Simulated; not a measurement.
## Gradients around a point defect in ZnS with Na replacing Zn

Defect: Na replacing Zn, cell charge -1, 54 atoms; a supercell of ZnS (zinc blende type, F-43m) built from an entry of the Crystallography Open Database (COD), with the ions relaxed around the defect (PBE).

Space group F-43m (No. 216); a = 16.2435 Å.

```csv
site,Wyckoff,site symmetry,x,y,z
Na,4a,-43m,0.0000,0.0000,0.0000
Zn2,48h,..m,0.1670,0.9987,0.1670
Zn5,16e,.3m,0.3330,0.8330,0.1670
Zn9,16e,.3m,0.6665,0.6665,0.3335
Zn15,24f,2.mm,0.5000,0.6674,0.5000
S28,16e,.3m,0.0898,0.9102,0.0898
S29,24g,2.mm,0.2500,0.9166,0.2500
S33,48h,..m,0.5836,0.7502,0.4164
S41,16e,.3m,0.4167,0.5833,0.4167
S54,4c,-43m,0.7500,0.2500,0.7500
```

One atom of each set is listed; the run and its k-mesh use a cell of 54 atoms with edges of 11.49, 11.49, 11.49 Å.

Computed with an electronic-structure code: DFT, PBE, plane waves and PAW (field gradients read without the response of the frozen cores, which leaves them typically 4 to 6 % off), scalar-relativistic, 420 eV cutoff, Γ-centred 3×3×3 k-points, Fermi–Dirac smearing 0.01 eV, cell charge -1.

Conventions: |V_zz| ≥ |V_yy| ≥ |V_xx|, η = (V_xx − V_yy)/V_zz, C_Q = eQV_zz/h.

Moments used: Q(23Na) = 104.0 mb; Q(33S) = -69.40 mb; Q(67Zn) = 122.0 mb.

Task: What gradients do the nuclei at and around the defect feel?

Result: The run is not spin-polarised.

| site | atoms alike | distance (Å) | V_zz (10²¹ V/m²) | η | C_Q (MHz) |
| --- | --- | --- | --- | --- | --- |
| Na | 1 | 0.00 | 0.00 | – | 0 |
| S28 | 4 | 2.53 | -10.01 | 0.00 | 16.8 |
| Zn2 | 12 | 3.84 | -1.80 | 0.93 | -5.32 |
| S33 | 12 | 4.49 | 0.37 | 0.31 | -0.613 |
| Zn15 | 6 | 5.40 | -0.30 | 0.84 | -0.877 |
| S29 | 6 | 5.90 | -1.74 | 0.08 | 2.92 |
| Zn9 | 4 | 6.63 | 0.34 | 0.00 | 0.995 |
| Zn5 | 4 | 6.63 | 0.47 | 0.00 | 1.38 |
| S41 | 4 | 7.03 | -0.15 | 0.00 | 0.250 |
| S54 | 1 | 7.03 | 0.00 | – | 0 |

In the pure host every site is cubic and has no gradient, so all of these come from the defect and its images.

The impurity has 4 S at 2.53 Å.

The defect repeats with the cell of 54 atoms, so it feels its images. S29, Zn9, Zn5, S41 and S54 lie about as near to a second image as to the first, so V_zz and η there (zeros too) aren't those beside a lone defect. The relaxation keeps the site symmetry -43m of the start, so the impurity can't leave its site; a start off the site could end lower. A uniform background compensates the cell's charge. Where η is near 1 the sign of V_zz means little.

The relaxation (4 steps) took 1.9 min of wall time (6.5 min of CPU time) and 6.3 GiB at its peak, on 4 threads of Intel Xeon Platinum 8488C (Sapphire Rapids) (x86_64; 16 cores open to the job, memory cap 8.0 GiB, no GPU), a shared host with a load of 0.3 a core.
